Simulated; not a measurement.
The system is KCoF3.

```xyz
5
Lattice="4.0710 0.0000 0.0000 0.0000 4.0710 0.0000 0.0000 0.0000 4.0710" Properties=species:S:1:pos:R:3 pbc="T T T"
Co    2.0355    2.0355    2.0355
K     0.0000    0.0000    0.0000
F     2.0355    2.0355    0.0000
F     2.0355    0.0000    2.0355
F     0.0000    2.0355    2.0355
```

| Item | Value |
| --- | --- |
| Program | unnamed code |
| Task | single point |
| Functional | PBE |
| Potentials or basis | built-in PAW |
| Cutoff | 420 eV (not typed: the program's choice for these potentials) |
| k mesh | 7 × 7 × 7 |
| Occupations | fermi-dirac, width 0.05 eV |
| Spin | collinear spin, ferromagnetic start |
| Starting moments | [2.0, 0.0, 0.0, 0.0, 0.0] μB |

On this cell: pressure 3.2 GPa; largest force zero by symmetry; net moment 3.00 μB per cell; site moments Co +2.57; K -0.00; F +0.08 μB; band gap on the k mesh none (metal or under the smearing width).

The same run follows on a disturbed copy (atoms moved at random, drawn with an rms of 0.05 Å):

```
CELL_PARAMETERS angstrom
4.07100 0.00000 0.00000
0.00000 4.07100 0.00000
0.00000 0.00000 4.07100
ATOMIC_POSITIONS crystal
Co 0.50830 0.49764 0.48621
K 0.98146 0.00003 0.99556
F 0.50250 0.50089 0.01185
F 0.50476 0.99026 0.49894
F 0.00117 0.51015 0.51508
```

**Question.** What changes?

**Answer.** The energy (extrapolated to zero smearing) moves by +12.8 meV/atom; pressure 3.9 GPa; largest force 0.888 eV/Å; net moment 3.00 μB per cell; site moments Co +2.51; K -0.00; F +0.08 μB; band gap on the k mesh none (metal or under the smearing width).

Forces on the atoms (eV/Å):
```
Co  -0.267 -0.152  0.833
K    0.175  0.007  0.000
F   -0.044 -0.080 -0.828
F   -0.049  0.371  0.046
F    0.185 -0.147 -0.052
```

Stress tensor (GPa, compression positive):
```
3.28 0.01 0.08
0.01 3.50 0.04
0.08 0.04 4.77
```

Caveats: a cell with one magnetic atom can't hold antiferromagnetic order, which such compounds often take; semilocal functionals often make such compounds metallic where correlation or magnetic order opens a gap, which also shifts bond lengths.

Timing: of two timed runs behind this (PBE single point; inputs of 5 atoms), the shorter needed 27 s of wall time and the longer 4.3 min, on 2 threads of Intel Xeon at 2.7 GHz. Launch command: `dft run input.yaml --threads 2 --pin off --max-ram 5120MiB --backend cpu --events-out ev --progress --plain --runs-dir out`. The hosts were shared, so the times are rough. The program was a development build.
